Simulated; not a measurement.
## LiGa: competing structures

Theory: DFT PBE, scalar-relativistic, plane waves, PAW. Settings: cutoff 420 eV, Γ-centred meshes no coarser than 0.19 Å⁻¹ for metals and 0.3 Å⁻¹ for insulators (2π included), Gaussian smearing.

These are static lattice energies at zero pressure. Larger cells and other orderings weren't all tried, so the list isn't exhaustive. For metals, differences of a few meV/atom aren't resolved. No run is spin-polarised.

```
#            started from         space group  atoms  V (Å³/atom)  ΔE (meV/atom)  gap on mesh (eV)
1           database cell     Fd-3m (No. 227)      4         15.3              0              0.00
2        CuAu (L1_0) type    P4/mmm (No. 123)      2         15.6             58              0.00
3               CoSn type    P6/mmm (No. 191)      6         18.2            317              0.00
4          rock salt type     Fm-3m (No. 225)      2         18.8            382              0.00
5  wurtzite type, changed  P6_3/mmc (No. 194)      4         22.7            582              0.00
```

The lowest structure: Space group Fd-3m (No. 227), cubic, a = 6.253 Å. Around Li lie 4 Ga at 2.71 Å, 4 Li at 2.71 Å and 6 Ga at 3.13 Å; around Ga lie 4 Ga at 2.71 Å, 4 Li at 2.71 Å and 6 Li at 3.13 Å. Its energy against the elements is -0.33 eV/atom. Formation energies are uncorrected and refer to the lowest elemental structures computed at the same level.

Space group Fd-3m:1 (No. 227). a = 6.253 Å, b = 6.253 Å, c = 6.253 Å, α = 90.00°, β = 90.00°, γ = 90.00°
```csv
atom,site,symmetry,x,y,z
Li,8b,-43m,0.2500,0.7500,0.2500
Ga,8a,-43m,0.2500,0.2500,0.2500
```

The second: Space group P4/mmm (No. 123), tetragonal, a = 2.935 Å, c = 3.629 Å. Li is coordinated by 8 Ga at 2.76 Å and 4 Li at 2.93 Å; around Ga lie 8 Li at 2.76 Å and 4 Ga at 2.93 Å.

Timing: 12 of the runs behind this needed 3.3 s to 4.2 min of wall time each (median 27 s), on 1 to 2 threads of Arm Neoverse V1 or Arm Neoverse V2 (where recorded). Some hosts were shared with other jobs. The program was a development build.
